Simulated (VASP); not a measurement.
This VASP 6.6.1 run on GeI2 needs a look.

The input POSCAR:

```
GeI2
1.0
    4.1300000000      0.0000000000      0.0000000000
   -2.0650000000      3.5766849176      0.0000000000
    0.0000000000      0.0000000000      6.7900000000
I Ge
2 1
Direct
    0.6666666667      0.3333333333      0.7500000000
    0.3333333333      0.6666666667      0.2500000000
    0.0000000000      0.0000000000      0.0000000000
```

Contents of INCAR.step1:

```
SYSTEM = GeI2
ALGO = None
EDIFF = 1E-6
ENCUT = 520
GGA = PE
ISIF = 2
ISMEAR = -1
LASPH = .TRUE.
LCHARG = .TRUE.
LREAL = .FALSE.
LWAVE = .FALSE.
NELM = 58
PREC = Accurate
SIGMA = 0.05
```

KPOINTS.step1

```
k-points
0
G
  6 6 3
  0 0 0
```

File INCAR.step2:

```
SYSTEM = GeI2
ALGO = None
EDIFF = 1E-6
ENCUT = 520
GGA = PE
ICHARG = 11
ISIF = 2
ISMEAR = 0
LASPH = .TRUE.
LCHARG = .FALSE.
LREAL = .FALSE.
LWAVE = .FALSE.
NELM = 58
PREC = Accurate
SIGMA = 0.05
```

Contents of KPOINTS.step2:

```
path GMKGALHA,LM,KH
15
line-mode
reciprocal
 0.0000000000  0.0000000000  0.0000000000  G
 0.5000000000  0.0000000000  0.0000000000  M

 0.5000000000  0.0000000000  0.0000000000  M
 0.3333333333  0.3333333333  0.0000000000  K

 0.3333333333  0.3333333333  0.0000000000  K
 0.0000000000  0.0000000000  0.0000000000  G

 0.0000000000  0.0000000000  0.0000000000  G
 0.0000000000  0.0000000000  0.5000000000  A

 0.0000000000  0.0000000000  0.5000000000  A
 0.5000000000  0.0000000000  0.5000000000  L

 0.5000000000  0.0000000000  0.5000000000  L
 0.3333333333  0.3333333333  0.5000000000  H

 0.3333333333  0.3333333333  0.5000000000  H
 0.0000000000  0.0000000000  0.5000000000  A

 0.5000000000  0.0000000000  0.5000000000  L
 0.5000000000  0.0000000000  0.0000000000  M

 0.3333333333  0.3333333333  0.0000000000  K
 0.3333333333  0.3333333333  0.5000000000  H
```

Potentials or basis: VASP PAW PBE potentials, release 64 (I, Ge_d).

The run is started by

```sh
$ cat potpaw_PBE.64/I/POTCAR potpaw_PBE.64/Ge_d/POTCAR > POTCAR
$ cp INCAR.step1 INCAR
$ cp KPOINTS.step1 KPOINTS
$ mpirun -np 1 vasp_std > vasp.out
$ cp INCAR.step2 INCAR
$ cp KPOINTS.step2 KPOINTS
$ mpirun -np 1 vasp_std > vasp.out
```

OUTCAR:

```text
SYSTEM = GeI2
   EDIFF = 1E-6
   ENCUT = 520
   GGA = PE
   ICHARG = 11
   ISIF = 2
   ISMEAR = 0
   LASPH = .TRUE.
   LREAL = .FALSE.
   NELM = 58
   PREC = Accurate

 ion  position               nearest neighbor table
   1  0.667  0.333  0.750-   3 2.93   3 2.93   3 2.93
   2  0.333  0.667  0.250-   3 2.93   3 2.93   3 2.93
   3  0.000  0.000  0.000-   1 2.93   2 2.93   2 2.93   1 2.93   1 2.93   2 2.93

  LATTYP: Found a hexagonal cell.
 ALAT       =     4.1300000000
 C/A-ratio  =     1.6440677966

[... 693 lines left out ...]
  --------------------------------------------------------------------------------------
  -------------------------------------------------------------------------------------
  Total      383.0087799    383.0087799   -111.9312344      0.0000000      0.0000000      0.0000000
  in kB     6118.1314371   6118.1314370  -1787.9746878      0.0000000      0.0000000      0.0000000
  external PRESSURE =    3482.7627288 kB  Pullay stress =       0.0000000 kB

 VOLUME and BASIS-vectors are now :
 -----------------------------------------------------------------------------
  energy-cutoff  :      520.00
  volume of cell :      100.30
      direct lattice vectors                 reciprocal lattice vectors
     4.130000000  0.000000000  0.000000000     0.242130751  0.139794254  0.000000000
    -2.065000000  3.576684918  0.000000000     0.000000000  0.279588508  0.000000000
     0.000000000  0.000000000  6.790000000     0.000000000  0.000000000  0.147275405

 POSITION                                       TOTAL-FORCE (eV/Angst)
 -----------------------------------------------------------------------------------
      2.06500      1.19223      5.09250         0.000000     -0.000000   -203.211994
     -0.00000      2.38446      1.69750        -0.000000      0.000000    203.211994
      0.00000      0.00000      0.00000        -0.000000      0.000000      0.000000
 -----------------------------------------------------------------------------------
    total drift:                                0.000000      0.000000     -0.000000

  FREE ENERGIE OF THE ION-ELECTRON SYSTEM (eV)
  ---------------------------------------------------
  free  energy   TOTEN  =      2187.9208546647 eV

  energy  without entropy=     2187.9225028177  energy(sigma->0) =     2187.92167874
```

On the terminal:

```text
POSCAR found type information on POSCAR I Ge
[... 37 lines left out ...]
 -----------------------------------------------------------------------------
```

Q: How did it end, and where is the flaw?

A: The calculation stopped without meeting its thresholds. The input holds a flaw that was put in on purpose: no self-consistency without orbitals (ALGO = None).

Cost: the PBE band structure behind this (3 atoms in its input) took 17 s on one MPI rank of Intel Xeon Platinum 8488C (Sapphire Rapids). The host was shared, so the time is rough.
